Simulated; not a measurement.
# MgCu4Sn: how well frozen cores do, part 2 of 2

Does the method matter for MgCu4Sn? The same cell, functional and mesh are run with all-electron LAPW, PAW with frozen cores and datasets made for this crystal.

DFT PBE; a database cell (COD). «Crystal datasets» are all-electron PAW datasets made for this crystal. Earlier steps stand in the parts before.

## (3) PAW with frozen cores

The COD entry's cell or inner coordinates are ideal or old and differ from later refinements, so a difference from it is no clean test against experiment.

Input file input.yaml:

```yaml
crystal:
  lattice:
    - [0.0, 3.521, 3.521]
    - [3.521, 0.0, 3.521]
    - [3.521, 3.521, 0.0]
  atoms:
    - { symbol: Mg, position: [0.75, 0.75, 0.75] }
    - { symbol: Cu, position: [0.375, 0.875, 0.375] }
    - { symbol: Cu, position: [0.375, 0.375, 0.875] }
    - { symbol: Cu, position: [0.375, 0.375, 0.375] }
    - { symbol: Cu, position: [0.875, 0.375, 0.375] }
    - { symbol: Sn, position: [0.0, 0.0, 0.0] }
kpoints:
  mp_grid: { grid: [9, 9, 9] }
  band_path:
    path:
      - [0.0, 0.0, 0.0]
      - [-0.5, -0.5, 0.0]
      - [-0.375, -0.375, 0.25]
      - [-0.375, 0.0, 0.375]
      - [0.0, 0.0, 0.0]
      - [0.0, 0.0, 0.5]
      - [-0.5, -0.25, 0.25]
      - [-0.5, -0.5, 0.0]
    npoints: 8
scf:
  occupations: { method: fermi_dirac, width: 0.08 }
hamiltonian:
  xc: pbe
  pseudopotentials: { kind: paw }
output:
  forces: true
  stress: true
  eigenvalues: true
  efg: { contact_densities: true }
  populations: true
  bader: true
  dos: { projected: true, de: 0.2, e_range: [-14, 8] }
```

Log:

```text
Sn: output.efg is read without spin–orbit coupling, which moves field gradients at and beside such atoms by some per cent and up to a factor of two; PAW files take it under magnetization.noncollinear and magnetization.spin_orbit
Engine: dft
Pseudopotentials: kind: paw
Pseudopotential: Mg, paw, valence charge 10, recommended cutoff 420 eV (normal)
Pseudopotential: Cu, paw, valence charge 19, recommended cutoff 420 eV (normal)
Pseudopotential: Sn, paw, valence charge 14, recommended cutoff 420 eV (normal)
Functional definition: PBE
  parameter kappa = 0.804
  parameter beta = 0.06672455060314922
  exchange = pbe_x(kappa = kappa, mu = beta*pi^2/3)
  correlation = pbe_c(beta = beta)
Crystal: 6 atoms, lattice volume = 87.303 Å³
Basis set: ecut = 420 eV, 1687 PW (Γ), exchange–correlation on 72×72×72 points (8 copies of the dense FFT grid, shifted against one another)
Bands: 60, of which v1, the nominal top of the filled ones, is band 50 counted from 1 (49 counted from 0)
Symmetry: 24 space group operations
Space group: F-43m (ITA 216), of the structure as read, at distance tolerance 4.4e-5 Å
k-points: 35 of 729 (time reversal used)
Non-local potential: Mg, projectors of the file, l = 0: 3, l = 1: 2, l = 2: 1
Non-local potential: Cu, projectors of the file, l = 0: 3, l = 1: 2, l = 2: 3, l = 3: 1
Non-local potential: Sn, projectors of the file, l = 0: 2, l = 1: 2, l = 2: 2, l = 3: 2
PAW form: soft (Blöchl's): semilocal exchange-correlation on the pseudo side does not see the compensation charge
PAW one-centre angular grid: Mg, 110 points (default); XC on 64 Gauss nodes
PAW one-centre angular grid: Cu, 590 points (default); XC on 64 Gauss nodes
PAW one-centre angular grid: Sn, 590 points (default); XC on 64 Gauss nodes
Initial density: superposition of atomic densities (neutral atoms: chi_scale 0, normalization atom), corrected by the library's trained network
Initial wavefunctions: pseudopotential atomic-orbital guess
Functional: x = pbe(κ = 0.804, μ = 0.2195149727645171), c = pbe(β = 0.06672455060314922)
SCF iter   1: F=—  HF=-34449.474756 eV  |F-HF|=—  |Δ(HF+E_count)|=         —  Δρ=3.51e-3  dr2=7.57e-3  ethr=1.77e-3  ⟨swp⟩=6.3  Hψ=7530  notcnv=0  defer=8
preconditioner: auto → Kerker (q_TF=auto, 2.791 Å⁻¹)  [metal: Δε(μ)=0.073 eV  Ē_g=11.537 eV  σ=0.080 eV  W_gap=0.22  n_scr=26 (ndim 8)  ℏωp=30.8 eV  f_vac=0.000  D(μ)=1.15/eV (n_scr^D=0)]
SCF iter   2: F=—  HF=-34449.473608 eV  |F-HF|=—  |Δ(HF+E_count)|=   1.15e-3  Δρ=1.09e-3  dr2=1.28e-3  ethr=7.57e-6  ⟨swp⟩=2.0  Hψ=3542  notcnv=0  defer=44
SCF iter   3: F=—  HF=-34449.473392 eV  |F-HF|=—  |Δ(HF+E_count)|=   2.16e-4  Δρ=8.40e-4  dr2=6.68e-4  ethr=1.28e-6  ⟨swp⟩=2.7  Hψ=3023  notcnv=0  defer=44
SCF iter   4: F=—  HF=-34449.473261 eV  |F-HF|=—  |Δ(HF+E_count)|=   1.30e-4  Δρ=1.70e-4  dr2=3.52e-5  ethr=6.68e-7  ⟨swp⟩=2.0  Hψ=2649  notcnv=0  defer=44
SCF iter   5: F=—  HF=-34449.473301 eV  |F-HF|=—  |Δ(HF+E_count)|=   3.96e-5  Δρ=8.59e-5  dr2=7.16e-6  ethr=3.52e-8  ⟨swp⟩=2.0  Hψ=2883  notcnv=0  defer=44
SCF iter   6: F=—  HF=-34449.473300 eV  |F-HF|=—  |Δ(HF+E_count)|=   1.51e-6  Δρ=2.09e-5  dr2=7.94e-7  ethr=7.16e-9  ⟨swp⟩=2.1  Hψ=3001  notcnv=0  defer=44
SCF iter   7: F=—  HF=-34449.473299 eV  |F-HF|=—  |Δ(HF+E_count)|=   2.25e-7  Δρ=1.15e-5  dr2=2.64e-7  ethr=7.94e-10  ⟨swp⟩=2.0  Hψ=3624  notcnv=0  defer=44
SCF iter   8: F=-34449.473299 eV  HF=-34449.473299 eV  |F-HF|=2.97e-8  |Δ(HF+E_count)|=   8.05e-8  Δρ=3.37e-6  dr2=1.77e-8  ethr=1.00e-10  ⟨swp⟩=8.6  Hψ=8717  notcnv=0
SCF 1 converged in 8 iterations: F = -34449.473299 eV  dr2 = 1.77e-8
NSCF: frozen V_eff on 57 k-points
SCF converged after 8 iterations
Free energy (F): -34449.473299 eV
Harris-Foulkes:  -34449.473299 eV  (|F-HF|=2.97e-8)
Internal energy: -34449.447459 eV  (E = F + TS)
E sigma→0 (E₀):  -34449.460379 eV
Entropy (-TS):   -0.025840 eV (-4.307 meV/atom)
Fermi energy:    14.216202 eV
--- Per-component energies (eV) ---
  E_band       = -1943.069335
  E_kinetic    = 1465.208631
  E_local      = -20975.936988  (includes V_loc(G=0)·N_el)
  E_nonlocal   = 1622.045234
  E_hartree    = 9369.123787
  E_xc         = -770.521988
  E_vxc        = -597.129223  (∫ρ·V_xc dr)
  E_paw        = -11083.156511  (= ΣΔE_a)
  E_vpaw       = -2195.494082  (= ΣTr[D̂ρ^β])
  E_aug_tail   = 0.001364  (compensation charges beyond the density's cutoff)
  E_ewald      = -14076.210989
  E_smearing   = -0.025840  (= −TS)
  E_closure    = -0.000000  (closes the sum)
  Σ components = -34449.473299   (vs F -34449.473299, Δ=0.00e0)
--- Forces (eV/Å), atoms counted from 1 ---
  atom   1  Mg    -0.00000000     0.00000000    -0.00000000
  atom   2  Cu    -0.07614413     0.07614413    -0.07614413
  atom   3  Cu    -0.07614413    -0.07614413     0.07614413
  atom   4  Cu     0.07614413     0.07614413     0.07614413
  atom   5  Cu     0.07614413    -0.07614413    -0.07614413
  atom   6  Sn    -0.00000000    -0.00000000    -0.00000000
  max |Σ_I F_I| component: 6.94e-17 eV/Å
--- Stress (GPa, compression-positive) ---
        1.888136      -0.000000      -0.000000
       -0.000000       1.888136       0.000000
       -0.000000       0.000000       1.888136
  P = ⅓ Tr σ = 1.8881 GPa (18.881 kbar)
--- PAW observables at the nuclei: V_zz in 10²¹ V/m², potentials from the cell's mean, atoms counted from 1 ---
  atom   1  Mg V_zz =    -0.000000   η = 0.0000   by run symmetry: forbidden
            electrostatic potential = -1108.210295 V   contact ρ = 7798.508336 e/Å³
  atom   2  Cu V_zz =    -5.998795   η = 0.0000   by run symmetry: allowed
            electrostatic potential = -3760.130895 V   contact ρ = 147563.272385 e/Å³
  atom   3  Cu V_zz =    -5.998795   η = 0.0000   by run symmetry: allowed
            electrostatic potential = -3760.130895 V   contact ρ = 147563.272385 e/Å³
  atom   4  Cu V_zz =    -5.998795   η = 0.0000   by run symmetry: allowed
            electrostatic potential = -3760.130895 V   contact ρ = 147563.272385 e/Å³
  atom   5  Cu V_zz =    -5.998795   η = 0.0000   by run symmetry: allowed
            electrostatic potential = -3760.130895 V   contact ρ = 147563.272385 e/Å³
  atom   6  Sn V_zz =    +0.000000   η = 0.0000   by run symmetry: forbidden
            electrostatic potential = -8175.894881 V   contact ρ = 1236350.688922 e/Å³
--- Band table (eV; the first three rows and the last of 35) ---
  k-point 0: bands = ["-98.4305", "-98.4174", "-98.4174", "-98.4174", "-61.6989", "-55.8598", "-55.8252", "-55.8252", "-55.8252", "-55.8151", "-55.8151", "-55.7740", "-55.7740", "-55.7740", "-55.7390", "-55.7390", "-55.7390", "-28.4535", "-28.4535", "-28.4535", "-7.1488", "-7.1488", "-7.1488", "-7.1411", "-7.1411", "3.9080", "8.9259", "9.9383", "9.9383", "9.9383", "10.0510", "10.0510", "10.0510", "10.6238", "10.6238", "11.8853", "11.8853", "11.8853", "11.9855", "11.9855", "12.0030", "12.0030", "12.0030", "12.7305", "12.7305", "12.7305", "12.8949", "13.3198", "13.3198", "13.3198", "15.0025", "16.2497", "16.2497", "16.2497", "16.9944", "16.9944", "18.7575", "19.4649", "19.4649", "19.4649"]
  k-point 1: bands = ["-98.4303", "-98.4177", "-98.4174", "-98.4174", "-61.6989", "-55.8574", "-55.8245", "-55.8243", "-55.8243", "-55.8145", "-55.8145", "-55.7751", "-55.7751", "-55.7740", "-55.7421", "-55.7394", "-55.7394", "-28.4535", "-28.4535", "-28.4535", "-7.1488", "-7.1485", "-7.1485", "-7.1412", "-7.1412", "4.0157", "8.9054", "9.8179", "9.9629", "9.9629", "10.0376", "10.0935", "10.0935", "10.6386", "10.6386", "11.8392", "11.8392", "11.8557", "11.8824", "11.9260", "11.9260", "11.9932", "11.9932", "12.3915", "12.5492", "12.5492", "12.7305", "13.3928", "13.4791", "13.4791", "15.0685", "16.0746", "16.0746", "16.7435", "17.0672", "17.0672", "18.7299", "20.0212", "20.0212", "20.2807"]
  k-point 2: bands = ["-98.4295", "-98.4185", "-98.4174", "-98.4174", "-61.6989", "-55.8516", "-55.8222", "-55.8222", "-55.8216", "-55.8122", "-55.8122", "-55.7784", "-55.7784", "-55.7740", "-55.7509", "-55.7405", "-55.7405", "-28.4535", "-28.4535", "-28.4535", "-7.1488", "-7.1479", "-7.1479", "-7.1413", "-7.1413", "4.3313", "8.6515", "9.5921", "10.0304", "10.0331", "10.0331", "10.2111", "10.2111", "10.6869", "10.6869", "11.4464", "11.6203", "11.6203", "11.8076", "11.8405", "11.8405", "11.8750", "11.9776", "11.9776", "12.3007", "12.3007", "12.7304", "13.3913", "13.5991", "13.5991", "15.1553", "15.7709", "15.7709", "17.3707", "17.4938", "17.4938", "19.8664", "21.2889", "21.2889", "21.7380"]
  k-point 34: bands = ["-98.4249", "-98.4231", "-98.4174", "-98.4174", "-61.6989", "-55.8242", "-55.8187", "-55.8147", "-55.8099", "-55.8005", "-55.7996", "-55.7925", "-55.7890", "-55.7827", "-55.7771", "-55.7490", "-55.7472", "-28.4535", "-28.4535", "-28.4535", "-7.1483", "-7.1473", "-7.1447", "-7.1433", "-7.1408", "5.9517", "8.0105", "8.6365", "8.9665", "10.3039", "10.4983", "10.5536", "10.6165", "10.6683", "10.7155", "10.9699", "11.0125", "11.0749", "11.2082", "11.4183", "11.5140", "11.6557", "11.6795", "11.8274", "11.8800", "12.1259", "12.2632", "12.2945", "12.4849", "14.6408", "15.4828", "16.1484", "17.4612", "19.7718", "20.5439", "20.8888", "21.6406", "21.9750", "22.5463", "23.0547"]
--- Löwdin populations: 6 sites ---
  site symbol       q [e]
     0     Mg      8.7808
     1     Cu     18.7754
     2     Cu     18.7754
     3     Cu     18.7754
     4     Cu     18.7754
     5     Sn     15.1825
  spilling = 0.009354 (of n_electrons = 100.000000)
--- Bader charges: 6 sites ---
  site symbol  charge [e]  shift [e]
     0     Mg      1.5612     0.0001
     1     Cu     -0.3578     0.0000
     2     Cu     -0.3578     0.0000
     3     Cu     -0.3579     0.0000
     4     Cu     -0.3578     0.0000
     5     Sn     -0.1298     0.0000
  estimated error of the sums over rays = 6.1e-4 e
```

Wall time 31 s (2 threads, shared host).

Result: pressure 1.89 GPa; no gap; largest force 0.132 eV/Å; Vzz Mg1 0 (by symmetry or below 0.004), Cu2 -6.00 (η = 0.00), Sn6 0 (by symmetry or below 0.004) (10²¹ V/m²).

```tsv
atom	Bader charge (e)	basin volume (Å³)
Mg1	+1.56	6.21
Cu2	-0.36	14.63
Sn6	-0.13	22.57
```

## (4) Datasets made for this crystal

Edit input.yaml of step 3 so:

```diff
@@ -29,3 +29,3 @@
   xc: pbe
-  pseudopotentials: { kind: paw }
+  pseudopotentials: { kind: all_electron, datasets: crystal }
 output:
@@ -35,4 +35 @@
   efg: { contact_densities: true }
-  populations: true
-  bader: true
-  dos: { projected: true, de: 0.2, e_range: [-14, 8] }
```

Log (excerpt; [...] marks lines left out):

```text
[...]
Sn: output.efg is read without spin–orbit coupling, which moves field gradients at and beside such atoms by some per cent and up to a factor of two; PAW files take it under magnetization.noncollinear and magnetization.spin_orbit
[...]
[... 1 set-up line as earlier in the session ...]
Pseudopotential: Mg, paw, valence charge 2, recommended cutoff 300 eV (normal), Koelling and Harmon's equation, gaussian nucleus
Pseudopotential: Cu, paw, valence charge 11, recommended cutoff 300 eV (normal), Koelling and Harmon's equation, gaussian nucleus
Pseudopotential: Sn, paw, valence charge 14, recommended cutoff 300 eV (normal), Koelling and Harmon's equation, gaussian nucleus
[... 1 set-up line as earlier in the session ...]
[...]
Crystal: 6 atoms, lattice volume = 87.303 Å³
Basis set: ecut = 300 eV, 965 PW (Γ), exchange–correlation on 60×60×60 points (8 copies of the dense FFT grid, shifted against one another)
[...]
--- Stress (GPa, compression-positive) ---
        1.869652      -0.000000       0.000000
        0.000000       1.869652       0.000000
       -0.000000       0.000000       1.869652
  P = ⅓ Tr σ = 1.8697 GPa (18.697 kbar)
--- PAW observables at the nuclei: V_zz in 10²¹ V/m², potentials from the cell's mean, atoms counted from 1 ---
  atom   1  Mg V_zz =    -0.000000   η = 0.0000   by run symmetry: forbidden
            electrostatic potential = -1108.187011 V   contact ρ = 7802.881671 e/Å³
  atom   2  Cu V_zz =    -6.030507   η = 0.0000   by run symmetry: allowed
            electrostatic potential = -3760.013758 V   contact ρ = 147635.012271 e/Å³
[...]
            electrostatic potential = -3760.013758 V   contact ρ = 147635.012271 e/Å³
[...]
            electrostatic potential = -3760.013758 V   contact ρ = 147635.012271 e/Å³
[...]
            electrostatic potential = -3760.013758 V   contact ρ = 147635.012271 e/Å³
[...]
            electrostatic potential = -8175.819382 V   contact ρ = 1236262.770285 e/Å³
--- Band table (eV; the first three rows and the last of 35) ---
[...]
```

It took 44 s on 2 threads, shared host.

Read from it: pressure 1.87 GPa; no gap; largest force 0.133 eV/Å; Vzz Mg1 0 (by symmetry or below 0.004), Cu2 -6.03 (η = 0.00), Sn6 0 (by symmetry or below 0.004) (10²¹ V/m²).

```tsv
atom	contact density (e/Å³)
Mg1	7802.882
Cu2	147635
Sn6	1236263
```

## (5) The methods compared

| method | pressure (GPa) | largest force (eV/Å) | Vzz Cu2 (10²¹ V/m²) | SCF cycles, all passes |
| --- | --- | --- | --- | --- |
| LAPW | 1.87 | 0.133 | – | 12 |
| PAW | 1.89 | 0.132 | -6.00 | 8 |
| crystal datasets | 1.87 | 0.133 | -6.03 | 11 |

## (6) Outcome

The summary covers parts 1 to 2.

```
           quantity                                               value
           pressure      LAPW 1.87, PAW 1.89, crystal datasets 1.87 GPa
         gap (LAPW)                                                none
      largest force  LAPW 0.133, PAW 0.132, crystal datasets 0.133 eV/Å
Bader charges (PAW)                   Mg1 +1.56, Cu2 -0.36, Sn6 -0.13 e
```

What this shows: At this geometry the cell is under compression of 1.9 GPa, so it would expand if let go. Bands cross the Fermi level: the crystal is a metal at this level. Sn 5p carries the largest share, 38 %, of the projected states within 0.3 eV of the Fermi level. The projection holds only the free atom's occupied shells (Mg 3s, Cu 4s, Cu 3d, Sn 5s, Sn 5p in this range). The field gradient at Cu2, the largest by crystal datasets, is -6.00 by PAW and -6.03 by crystal datasets (10²¹ V/m²), within 5 %. No spin–orbit coupling: at heavy atoms the gradients can be off by tens of per cent for that reason. In pressure, PAW differs from LAPW by +0.02 GPa. The forces differ by at most 1 meV/Å in a component, on a largest force of 0.133 eV/Å. LAPW took about 3 times as long as PAW (98 s against 31 s, on a shared host and with the outputs that each input asks for).
